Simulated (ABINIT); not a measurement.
# CuPd (P1) in ABINIT: reference runs

Reference runs on CuPd: the cell as given.

Program: ABINIT 10.8.3 (patched build). These are calculated values, not measurements. Logs are shortened: lines on timing, memory, paths and dates and some standing lists are left out, and cuts for length are marked. The log counts tension as positive stress, the text compression.

### 1 Starting point

The typed cell holds 2 atoms: a = 4.500 Å, b = 4.500 Å, c = 4.500 Å, α = 35.04°, β = 35.04°, γ = 35.04°.

The cell comes from a database or a generator and needn't be the stable form of this composition.

### 2 Single point, PBE

Contents of run.abi:

```
# Pseudopotentials
pp_dirpath "./"
pseudos "Cu.GGA_PBE-JTH.xml, Pd.GGA_PBE-JTH.xml"

# Structure
structure "poscar:POSCAR"
natom 2
chkprim 0
chksymtnons 0
tolsym 1.0e-6

# Plane-wave basis
ecut 26.0
pawecutdg 48.0
pawxcdev 0
pawovlp -1

# k points
kptopt 1
ngkpt 11 11 11
nshiftk 1
shiftk 0.0 0.0 0.0

# Exchange and correlation
ixc 11

# Bands and occupations
nband 23
occopt 3
tsmear 0.05 eV

# SCF cycle
nstep 100
tolvrs 1.0e-9

# Output
iomode 3
prtwf 0
prtden 0
prteig 0
prtebands 0
enunit 2
```

Contents of POSCAR:

```
CuPd
1.0
    1.3545766000      0.7820651700      4.2189548000
   -1.3545766000      0.7820651700      4.2189548000
    0.0000000000     -1.5641303300      4.2189548000
Cu Pd
1 1
Direct
    0.9035475300      0.9576005900      0.2272969700  Cu
    0.5964524700      0.5423994100      0.2727030300  Pd
```

Potentials or basis: JTH PAW PBE v2.0.

Run with:

```console
$ abinit run.abi > log 2>&1
```

run.abo:

```text
.Version 10.8.3 of ABINIT
 Symmetries : space group P1 (#  1); Bravais aP (primitive triclinic)
================================================================================
 Values of the parameters that define the memory need of the present run
     intxc =       0    ionmov =       0      iscf =      17    lmnmax =      18
     lnmax =       6     mgfft =      40  mpssoang =       3    mqgrid =    3001
     natom =       2  nloc_mem =       2    nspden =       1   nspinor =       1
    nsppol =       1      nsym =       1    n1xccc =       1    ntypat =       2
    occopt =       3   xclevel =       2
       mpw =        1159          nfft =       64000          nkpt =         666
 PAW method is used; the additional fine FFT grid is defined by:
   mgfftf=        54    nfftf =    157464
================================================================================
================================================================================

--------------------------------------------------------------------------------
------------- Echo of variables that govern the present computation ------------
--------------------------------------------------------------------------------
 -outvars: echo values of preprocessed input variables --------
            acell      1.0000000000E+00  1.0000000000E+00  1.0000000000E+00 Bohr
              amu      6.35460000E+01  1.06420000E+02
          chkprim           0
      chksymtnons           0
             ecut      2.60000000E+01 Hartree
           enunit           2
                       outvar_i_n : Printing only first  50 k-points.
              ixc          11
                       outvar_i_n : Printing only first  50 k-points.
         kptrlatt       11    0    0      0   11    0      0    0   11
          kptrlen      5.63151335E+01
            natom           2
            nband          23
            ngfft          40      40      40
          ngfftdg          54      54      54
             nkpt         666
            nstep         100
             nsym           1
           ntypat           2
                       prtocc : prtvol=0, do not print more k-points.
           occopt           3
        pawecutdg      4.80000000E+01 Hartree
          pawovlp     -1.0000000000E+00
         pawxcdev           0
           prtden           0
        prtebands           0
           prteig           0
            prtwf           0
            rprim      2.5597787906E+00  1.4778889839E+00  7.9726691096E+00
                      -2.5597787906E+00  1.4778889839E+00  7.9726691096E+00
                       0.0000000000E+00 -2.9557779489E+00  7.9726691096E+00
          spgroup           1
           tolsym      1.00000000E-06
           tolvrs      1.00000000E-09
           tsmear      1.83746611E-03 Hartree
            typat      1  2
           useylm           1
                       outvars : Printing only first  50 k-points.
[... 169 lines left out ...]
    2     -6.17458185321411     1.53827045033102    19.26807915715221
 frms,max,avg= 1.1715383E+01 1.9268079E+01  -4.922E-04  2.409E-03  2.957E-03 e/A
 length scales=  1.000000000000  1.000000000000  1.000000000000 bohr
              =  0.529177210544  0.529177210544  0.529177210544 angstroms
 Fermi (or HOMO) energy (hartree) =   0.37054   Average Vxc (hartree)=  -0.43775
 Eigenvalues (hartree) for nkpt= 666  k points:
 kpt#   1, nband= 23, wtk=  0.00075, kpt=  0.0000  0.0000  0.0000 (reduced coord)
  -3.78857   -2.75780   -2.23449   -2.22318   -2.21285   -1.50859   -1.49688   -1.48330
   0.05205    0.09100    0.15010    0.17884    0.18421    0.24037    0.27548    0.28748
   0.29574    0.32210    0.37476    0.45620    0.52974    0.95719    1.10872
      occupation numbers for kpt#   1
   2.00000    2.00000    2.00000    2.00000    2.00000    2.00000    2.00000    2.00000
   2.00000    2.00000    2.00000    2.00000    2.00000    2.00000    2.00000    2.00000
   2.00000    2.00000    0.18317    0.00000    0.00000    0.00000    0.00000
 prteigrs : prtvol=0 or 1, do not print more k-points.

 Fermi (or HOMO) energy (eV) =  10.08293   Average Vxc (eV)= -11.91171
 Eigenvalues (   eV  ) for nkpt= 666  k points:
 kpt#   1, nband= 23, wtk=  0.00075, kpt=  0.0000  0.0000  0.0000 (reduced coord)
-103.09222  -75.04344  -60.80346  -60.49570  -60.21482  -41.05094  -40.73210  -40.36252
   1.41623    2.47617    4.08437    4.86650    5.01268    6.54071    7.49632    7.82285
   8.04736    8.76469   10.19765   12.41393   14.41502   26.04644   30.16990
 prteigrs : prtvol=0 or 1, do not print more k-points.

--- !EnergyTerms
iteration_state     : {dtset: 1, }
comment             : Components of total free energy in Hartree
kinetic             :  2.45652721325833E+01
hartree             :  7.85028077382669E+01
xc                  : -7.15150170082853E+00
Ewald energy        : -1.98343089581593E+02
psp_core            :  1.69183951590154E+01
local_psp           : -1.99313495801612E+02
PAW spherical_terms : -4.17619218700808E+01
internal            : -3.26583533924249E+02
'-kT*entropy'       : -3.47445469645853E-04
total_energy        : -3.26583881369719E+02
total_energy_eV     : -8.88680013766306E+03
...

--- !EnergyTermsDC
iteration_state     : {dtset: 1, }
comment             : '"Double-counting" decomposition of free energy'
band_energy         : -3.05708088584768E+01
Ewald energy        : -1.98343089581593E+02
psp_core            :  1.69183951590154E+01
xc_dc               : -7.70104432191341E+01
PAW spherical_terms : -3.75775927294582E+01
internal            : -3.26583539229647E+02
'-kT*entropy'       : -3.47445469645853E-04
total_energy_dc     : -3.26583886675116E+02
total_energy_dc_eV  : -8.88680028203028E+03
...

--- !EnergyTermsWithPAWCore
iteration_state     : {dtset: 1, }
comment             : 'Components of total free energy, including PAW core contributions'
Total energy        : -6.70081463400876E+03
Total energy DC     : -6.70081463931416E+03
Total energy (eV)   : -1.82338455168734E+05
Total energy DC (eV): -1.82338455313101E+05
...

 Cartesian components of stress tensor (hartree/bohr^3)
  sigma(1 1)= -4.91742796E-03  sigma(3 2)= -4.58176516E-04
  sigma(2 2)= -5.38651114E-04  sigma(3 1)=  1.70835428E-03
  sigma(3 3)= -4.99303519E-03  sigma(2 1)=  1.86343036E-04

-Cartesian components of stress tensor (GPa)         [Pressure=  1.0247E+02 GPa]
- sigma(1 1)= -1.44675726E+02  sigma(3 2)= -1.34800185E+01
- sigma(2 2)= -1.58476629E+01  sigma(3 1)=  5.02615183E+01
- sigma(3 3)= -1.46900167E+02  sigma(2 1)=  5.48240140E+00

== END DATASET(S) ==============================================================
================================================================================

 -outvars: echo values of variables after computation  --------
            acell      1.0000000000E+00  1.0000000000E+00  1.0000000000E+00 Bohr
           etotal     -3.2658388668E+02
            fcart      1.2007649929E-01 -2.9914597463E-02 -3.7470448175E-01
                      -1.2007649929E-01  2.9914597463E-02  3.7470448175E-01
            rprim      2.5597787906E+00  1.4778889839E+00  7.9726691096E+00
                      -2.5597787906E+00  1.4778889839E+00  7.9726691096E+00
                       0.0000000000E+00 -2.9557779489E+00  7.9726691096E+00
           strten     -4.9174279638E-03 -5.3865111384E-04 -4.9930351904E-03
                      -4.5817651627E-04  1.7083542837E-03  1.8634303596E-04
           xangst     -7.3219010234E-02  1.1000170362E+00  8.8110554370E+00
                       7.3219010234E-02  4.6411330883E-01  5.9552863630E+00
             xred      9.0354753000E-01  9.5760059000E-01  2.2729697000E-01
                       5.9645247000E-01  5.4239941000E-01  2.7270303000E-01
 Calculation completed.
```

It took 45 min on 1 thread of Arm Neoverse V1, shared host; peak memory 0.65 GiB.

Results:

```
Free energy            : -8886.8003 eV
Pressure               : 102.5 GPa
Largest force          : 20.292 eV/Å
Band gap on the k mesh : none (metal or under the smearing width)
```

Forces in eV/Å, atoms in the order of the input:
```
Cu    6.175  -1.538 -19.268
Pd   -6.175   1.538  19.268
```

Caveat: the atomic spheres overlap; the pressure on the cell as given is tens of GPa; forces of over 1 eV/Å show positions far from the minimum, so gaps and moduli don't describe the material at rest.
